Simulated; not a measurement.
The system is NbRu.

```
Ru Nb
1.0
     3.18400    0.00000    0.00000
     0.00000    3.18400    0.00000
     0.00000    0.00000    3.18400
Ru Nb
1 1
Direct
  0.50000 0.50000 0.50000
  0.00000 0.00000 0.00000
```

A run of the program on this cell left the log below. Logs are shortened: lines on timing, memory, paths and dates and some standing lists are left out, and cuts for length are marked.

```text
Warning: RAYON_NUM_THREADS=2 ignored (pool sized by the plan → 2); use --threads N
Engine: dft, aarch64-unknown-linux-gnu
Pseudopotentials: kind: paw
Pseudopotential: Ru, paw, valence charge 16, recommended cutoff 420 eV (normal), Ru.paw
Pseudopotential: Nb, paw, valence charge 13, recommended cutoff 420 eV (normal), Nb.paw
Functional definition: PBE
  parameter kappa = 0.804
  parameter beta = 0.06672455060314922
  exchange = pbe_x(kappa = kappa, mu = beta*pi^2/3)
  correlation = pbe_c(beta = beta)
Crystal: 2 atoms, lattice volume = 32.279 Å³
Basis set: ecut = 420 eV, 619 PW (Γ), exchange–correlation on 48×48×48 points (8 copies of the dense FFT grid, shifted against one another)
Bands: 19, of which v1, the nominal top of the filled ones, is band 15 counted from 1 (14 counted from 0)
Symmetry: 48 space group operations
Space group: Pm-3m (ITA 221), of the structure as read, at distance tolerance 3.2e-5 Å
k-points: 35 of 512
Non-local potential: Ru, projectors of the file, l = 0: 3, l = 1: 2, l = 2: 2, l = 3: 1
Non-local potential: Nb, projectors of the file, l = 0: 3, l = 1: 2, l = 2: 2, l = 3: 1
PAW form: soft (Blöchl's): semilocal exchange-correlation on the pseudo side does not see the compensation charge
PAW one-centre angular grid: Ru, 590 points (default); XC on 64 Gauss nodes
PAW one-centre angular grid: Nb, 590 points (default); XC on 64 Gauss nodes
Initial density: superposition of atomic densities (neutral atoms: chi_scale 0, normalization atom), corrected by the library's trained network
Initial wavefunctions: pseudopotential atomic-orbital guess
Functional: x = pbe(κ = 0.804, μ = 0.2195149727645171), c = pbe(β = 0.06672455060314922)
SCF iter   1: F=—  HF=-10431.281653 eV  |F-HF|=—  |Δ(HF+E_count)|=         —  Δρ=2.81e-3  dr2=1.75e-3  ethr=1.77e-3  ⟨swp⟩=5.5  Hψ=2825  notcnv=0
preconditioner: auto → none  [metal: Δε(μ)=0.012 eV  Ē_g=4.930 eV  σ=0.020 eV  W_gap=0.33  n_scr=6 (ndim 8)  ℏωp=23.6 eV  f_vac=0.000  D(μ)=9.05/eV (n_scr^D=202)  sad-step TF]
SCF iter   2: F=—  HF=-10431.282774 eV  |F-HF|=—  |Δ(HF+E_count)|=   1.12e-3  Δρ=1.94e-3  dr2=1.35e-3  ethr=6.05e-6  ⟨swp⟩=2.1  Hψ=1418  notcnv=0  defer=2
SCF iter   3: F=—  HF=-10431.282786 eV  |F-HF|=—  |Δ(HF+E_count)|=   1.17e-5  Δρ=3.97e-4  dr2=2.86e-5  ethr=4.65e-6  ⟨swp⟩=1.1  Hψ=654  notcnv=0  defer=2
SCF iter   4: F=—  HF=-10431.282786 eV  |F-HF|=—  |Δ(HF+E_count)|=   4.38e-7  Δρ=2.23e-4  dr2=2.52e-5  ethr=9.86e-8  ⟨swp⟩=2.0  Hψ=1160  notcnv=0  defer=2
SCF iter   5: F=—  HF=-10431.282785 eV  |F-HF|=—  |Δ(HF+E_count)|=   1.63e-6  Δρ=2.64e-5  dr2=2.14e-7  ethr=8.68e-8  ⟨swp⟩=1.0  Hψ=649  notcnv=0  defer=2
SCF iter   6: F=-10431.282785 eV  HF=-10431.282785 eV  |F-HF|=2.36e-8  |Δ(HF+E_count)|=   8.23e-9  Δρ=9.22e-6  dr2=3.22e-8  ethr=3.45e-10  ⟨swp⟩=5.1  Hψ=2474  notcnv=0
SCF 1 converged in 6 iterations: F = -10431.282785 eV  dr2 = 3.22e-8
  greatest PAW one-centre occupation: 0.998 electrons in one spin orbital (limit 2), on the Nb atom at site 1 (counted from 0), in its partial waves of l = 0
SCF converged after 6 iterations
Free energy (F): -10431.282785 eV
Harris-Foulkes:  -10431.282785 eV  (|F-HF|=2.36e-8)
Internal energy: -10431.281044 eV  (E = F + TS)
E sigma→0 (E₀):  -10431.281914 eV
Entropy (-TS):   -0.001741 eV (-0.870 meV/atom)
Fermi energy:    20.515266 eV
--- Per-component energies (eV) ---
  E_band       = -152.804809
  E_kinetic    = 908.370027
  E_local      = -2099.159006  (includes V_loc(G=0)·N_el)
  E_nonlocal   = 461.975599
  E_hartree    = 678.718787
  E_xc         = -366.050736
  E_vxc        = -452.055798  (∫ρ·V_xc dr)
  E_paw        = -6534.037540  (= ΣΔE_a)
  E_vpaw       = -329.378024  (= ΣTr[D̂ρ^β])
  E_aug_tail   = -0.000179  (compensation charges beyond the density's cutoff)
  E_ewald      = -3481.097996
  E_smearing   = -0.001741  (= −TS)
  E_closure    = -0.000000  (closes the sum)
  Σ components = -10431.282785   (vs F -10431.282785, Δ=0.00e0)
--- Forces (eV/Å), atoms counted from 1 ---
  atom   1  Ru     0.00000000    -0.00000000     0.00000000
  atom   2  Nb    -0.00000000     0.00000000     0.00000000
  max |Σ_I F_I| component: 5.22e-29 eV/Å
--- Stress (GPa, compression-positive) ---
       -2.193232      -0.000000       0.000000
        0.000000      -2.193232       0.000000
        0.000000       0.000000      -2.193232
  P = ⅓ Tr σ = -2.1932 GPa (-21.932 kbar)
--- Band table (eV; the first three rows and the last of 35) ---
  k-point 0: bands = ["-52.5807", "-35.0781", "-22.5515", "-22.5515", "-22.5515", "-10.9569", "-10.9569", "-10.9569", "12.9861", "14.8817", "14.8817", "18.2416", "18.2416", "18.2416", "21.3281", "21.3281", "23.8583", "23.8583", "23.8583"]
  k-point 1: bands = ["-52.5797", "-35.0746", "-22.5641", "-22.5495", "-22.5495", "-11.0150", "-10.9559", "-10.9559", "13.3128", "15.0458", "15.1405", "18.2202", "18.2202", "18.3507", "20.9704", "21.4587", "23.0759", "23.0759", "23.6437"]
  k-point 2: bands = ["-52.5772", "-35.0661", "-22.5940", "-22.5444", "-22.5444", "-11.1531", "-10.9538", "-10.9538", "14.2084", "15.5238", "15.7863", "18.2026", "18.2026", "18.6496", "20.0558", "21.7459", "21.7468", "21.7468", "23.0998"]
  k-point 34: bands = ["-52.5609", "-34.9910", "-22.6284", "-22.6284", "-22.6284", "-11.2672", "-11.2672", "-11.2672", "17.0893", "17.0893", "17.0893", "17.6642", "17.6642", "17.6642", "20.3246", "20.3246", "23.8301", "23.8301", "27.5204"]
```

Task: Write the input and the command behind it.

Result: Single point with PBE, no spin polarisation. The files as run (others can give the same):

input.yaml
```yaml
crystal:
  lattice:
    - [3.184, 0.0, 0.0]
    - [0.0, 3.184, 0.0]
    - [0.0, 0.0, 3.184]
  atoms:
    - { symbol: Ru, position: [0.5, 0.5, 0.5] }
    - { symbol: Nb, position: [0.0, 0.0, 0.0] }
hamiltonian:
  xc: pbe
  pseudopotentials: { kind: paw }
kpoints:
  mp_grid: { grid: [8, 8, 8] }
scf:
  occupations: { method: gaussian, width: 0.02 }
output:
  forces: true
  stress: true
  eigenvalues: true
```

Potentials or basis: built-in PAW.
Command:
```sh
$ dft run input.yaml --threads 2 --pin off --max-ram 5632MiB --backend cpu --events-out ev --progress --plain --runs-dir out
```

The PBE single point behind this (2 atoms in its input) took 0.7 s of wall time on 2 threads of Arm Neoverse V2, with a peak memory of 0.29 GiB. The host was shared, so the time is rough. The program was a development build.
